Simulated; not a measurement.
Structures of P₂Ru: which is lowest?

Plane-wave DFT with scalar-relativistic PAW potentials, cutoff 420 eV, Γ-centred meshes chosen by cell and gap, Gaussian smearing with energies taken to zero width. Every cell was relaxed (cell and atoms) in a run of its own, within the symmetry of its start. Functional: PBEsol.

Relaxed structures (starts from databases or built by putting these elements on another compound's sites):
A. Cmc2_1, 6 atoms in the computed cell, a = 2.785 Å, b = 11.250 Å, c = 5.279 Å; sites (symmetry × multiplicity) Ru m.. × 4, P m.. × 4 + m.. × 4; start: built
B. P6_3/mmc, 6 atoms in the computed cell, a = 2.972 Å, c = 11.103 Å; sites (symmetry × multiplicity) Ru -6m2 × 2, P 3m. × 4; start: built

Problem. Rank them by energy. Could pressure change the order?

Solution.
```tsv
structure	group	E − E(lowest) (meV/atom)	V (Å³/atom)	gap on mesh (eV)
A	Cmc2_1	0.0	13.78	0.00
B	P6_3/mmc	226	14.15	0.00
```

A is lowest, 226 meV/atom under B. The lowest is also the densest of these, so pressure wouldn't bring one of the others in at first order. Other structures may lie lower than all of these, and vibrations aren't counted.

Time and hardware: of two timed runs behind this (PBEsol cell relaxation; inputs of 6 atoms), the shorter took 25 s of wall time and the longer 6.5 min, on one thread of Arm Neoverse V1 or Intel Xeon Platinum 8488C (Sapphire Rapids). The hosts were shared, so the times are rough. The program was a development build.
